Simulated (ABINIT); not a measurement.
Crystal: ScS.

```
CELL_PARAMETERS angstrom
0.00000 2.58300 2.58300
2.58300 0.00000 2.58300
2.58300 2.58300 0.00000
ATOMIC_POSITIONS crystal
Sc 0.50000 0.50000 0.50000
S 0.00000 0.00000 0.00000
```

Program: ABINIT 10.8.3 (patched build). Alike in all runs: no spin polarisation; cell as given; cutoff (eV) 544; smearing fermi-dirac 0.05 eV.

**Question.** Order these runs on this cell by their pressure, lowest first.
A. level RPBE; potentials or basis JTH PAW PBE v2.0; k mesh 9 × 9 × 9; mesh quality not flagged
B. level PBEsol; potentials or basis JTH PAW PBE v2.0; k mesh 4 × 4 × 4; mesh quality coarse
C. level PBE; potentials or basis JTH PAW PBE v2.0; k mesh 7 × 7 × 7; mesh quality not flagged
D. level BLYP; potentials or basis JTH PAW PBE v2.0; k mesh 9 × 9 × 9; mesh quality not flagged
E. level LDA; potentials or basis JTH PAW LDA v2.0; k mesh 12 × 12 × 12; mesh quality not flagged

**Answer.** E (-4.3 GPa), B (-0.9 GPa), C (3.1 GPa), A (5.8 GPa), D (8.4 GPa).

Caveats: some runs use coarse meshes; the PAW data sets were made with another functional, which shifts forces and pressure a little (some runs).

Wall-clock times with 2 atoms in the input: PBEsol single point, 9.8 s; PBE single point, 10 s; LDA single point, 37 s; RPBE band structure, 51 s; BLYP band structure, 72 s. They ran on one thread of Arm Neoverse V1 or Arm Neoverse V2. The times give a sense of scale, and aren't a controlled comparison. The hosts were shared with other jobs, which can slow a run.
